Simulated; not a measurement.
input.yaml

```yaml
crystal:
  lattice:
    - [4.275, 0.0, 0.0]
    - [0.0, 4.275, 0.0]
    - [0.0, 0.0, 7.668]
  atoms:
    - { symbol: K, position: [0.5, 0.0, 0.644] }
    - { symbol: K, position: [0.0, 0.5, 0.356] }
    - { symbol: Mn, position: [0.0, 0.0, 0.0], spin: 4.0 }
    - { symbol: Mn, position: [0.5, 0.5, 0.0], spin: 4.0 }
    - { symbol: P, position: [0.5, 0.0, 0.188] }
    - { symbol: P, position: [0.0, 0.5, 0.812] }
basis:
  ecutwfc: 500
kpoints:
  mp_grid: { grid: [4, 4, 4] }
hamiltonian:
  xc: r2scan
scf:
  occupations: { method: gaussian, width: 0.1 }
  lower_state_search: "off"
output:
  forces: true
  stress: true
  eigenvalues: true
  populations: true
magnetization:
  spin_polarized: true
```

Command:
```bash
dft run input.yaml --threads 1 --pin off --max-ram 2560MiB --backend cpu --events-out ev --progress --plain --runs-dir out
```

These are results of DFT r2SCAN, scalar-relativistic, plane waves, PAW, not measurements.

Abridged output (final results; tables in files aren't shown):

```
SCF 1 converged in 17 iterations: F = -12414.519009 eV  dr2 = 2.98e-8
this state was not tested for a lower state beside it, because the mixer in use, unlike msr1, does not test its closes by its own steps (another_mixer; see scf.mixing.algorithm and scf.lower_state_search)
SCF converged after 17 iterations
Magnetization: 9.6109 μB (33.8054 up, 24.1946 down)
Absolute magnetization: 9.7080 μB (∫|ρ↑−ρ↓|, with the PAW one-centre terms)
Spin contamination: 0.1033 ħ² per cell (⟨S²⟩ above its minimum at these occupations)
Per-site moments (μB) at R_I (Å): [(0.03762322, 1.35544597), (0.03762322, 1.35544597), (4.20023767, 1.06350393), (4.20023767, 1.06350393), (0.04646704, 1.06350393), (0.04646704, 1.06350393)]
Free energy (F): -12414.519009 eV
Harris-Foulkes:  -12414.519009 eV  (|F-HF|=6.71e-8)
Internal energy: -12414.503314 eV  (E = F + TS)
E sigma→0 (E₀):  -12414.511162 eV
Entropy (-TS):   -0.015694 eV (-2.616 meV/atom)
Fermi energy:    8.026610 eV
--- Per-component energies (eV) ---
  E_band       = -904.400835
  E_kinetic    = 1246.492994
  E_local      = -7668.924372  (includes V_loc(G=0)·N_el)
  E_nonlocal   = 597.387761
  E_hartree    = 3202.064455
  E_xc         = -600.215725
  E_vxc        = -819.044656  (∫ρ·V_xc dr)
  E_paw        = -5360.410542  (= ΣΔE_a)
  E_vpaw       = -713.887501  (= ΣTr[D̂ρ^β])
  E_aug_tail   = -0.000012  (compensation charges beyond the density's cutoff)
  E_vtau       = 49.439223  (kinetic-family band-sum trace: ∫τ·v_τ [+ j·A + Jᵃ·Aᵃ] dr)
  E_ewald      = -3829.757732
  E_core_change = -1.140141  (= ΣΔE_core)
  E_smearing   = -0.015694  (= −TS)
--- Forces (eV/Å), atoms counted from 1 ---
  atom   1  K      0.00000000     0.00000000    -0.03289900
  atom   2  K      0.00000000     0.00000000     0.03289900
  atom   3  Mn     0.00000000     0.00000000     0.00000000
  atom   4  Mn     0.00000000     0.00000000     0.00000000
  atom   5  P      0.00000000     0.00000000    -0.39664297
  atom   6  P      0.00000000     0.00000000     0.39664297
--- Stress (GPa, compression-positive) ---
        0.666928       0.000000       0.000000
        0.000000       0.666928       0.000000
        0.000000       0.000000      -0.524991
  P = ⅓ Tr σ = 0.2696 GPa (2.696 kbar)
--- Band table (eV; the first three rows and the last of 36) ---
  k-point 0 ↑: bands = ["-77.7372", "-77.7299", "-45.2828", "-45.2740", "-45.2040", "-45.2040", "-45.1606", "-45.1606", "-24.7745", "-24.7249", "-7.6473", "-7.5511", "-7.5511", "-7.4989", "-7.3992", "-7.3992", "-3.6465", "-2.5912", "2.4976", "2.9132", "3.0386", "3.0386", "3.2612", "4.0146", "4.0146", "4.2465", "4.7733", "5.0318", "5.1800", "5.8004", "5.8004", "7.3143", "8.2237", "8.2237", "8.8588", "9.5891", "10.4616", "10.7885", "12.5498", "12.5498"]
  k-point 1 ↑: bands = ["-77.7372", "-77.7299", "-45.2828", "-45.2740", "-45.2040", "-45.2040", "-45.1606", "-45.1606", "-24.7745", "-24.7249", "-7.6393", "-7.5513", "-7.5513", "-7.5128", "-7.3991", "-7.3991", "-3.5929", "-2.6348", "2.5207", "2.8360", "3.0423", "3.0423", "3.2612", "4.0129", "4.0129", "4.2495", "4.7732", "5.0571", "5.1800", "5.7847", "5.7847", "7.0273", "8.2393", "8.2393", "9.5698", "9.6682", "10.4603", "10.5976", "12.2690", "12.7554"]
  k-point 2 ↑: bands = ["-77.7372", "-77.7299", "-45.2828", "-45.2740", "-45.2040", "-45.2040", "-45.1606", "-45.1606", "-24.7744", "-24.7250", "-7.6291", "-7.5514", "-7.5514", "-7.5287", "-7.3989", "-7.3989", "-3.5335", "-2.6844", "2.5761", "2.7281", "3.0461", "3.0461", "3.2613", "4.0112", "4.0112", "4.2524", "4.7732", "5.0755", "5.1800", "5.7692", "5.7692", "6.8491", "8.2542", "8.2542", "9.8309", "10.1150", "10.5372", "10.7234", "11.4320", "13.3229"]
  k-point 17 ↓: bands = ["-71.8074", "-71.8074", "-39.3338", "-39.3338", "-39.3270", "-39.3270", "-39.2589", "-39.2589", "-24.7130", "-24.7130", "-7.6554", "-7.6554", "-7.4979", "-7.4979", "-7.4338", "-7.4338", "-2.3401", "-2.3401", "3.4764", "3.4764", "5.2103", "5.2103", "5.2725", "5.2725", "8.1146", "8.1146", "8.5634", "8.5634", "9.5385", "9.5385", "9.8103", "9.8103", "10.9517", "10.9517", "11.0302", "11.0302", "13.2933", "13.2933", "13.9004", "13.9004"]
--- Löwdin populations: 6 sites ---
  site symbol q [e]    m [muB]
     0      K      8.3302     0.0263
     1      K      8.3302     0.0263
     2     Mn     14.0485     4.5006
     3     Mn     14.0485     4.5006
     4      P      6.3425     0.1821
     5      P      6.3425     0.1821
  spilling = 0.009615 (of n_electrons = 58.000000)
```

The run converged.

The run took 64 s on 1 thread of Intel(R) Xeon(R) Platinum 8259CL CPU @ 2.50GHz (Skylake/Cascade Lake), on a shared host, peak memory 0.81 GiB.

The state reached may not be the lowest one. The k mesh is coarse. Only parallel moments were tried here.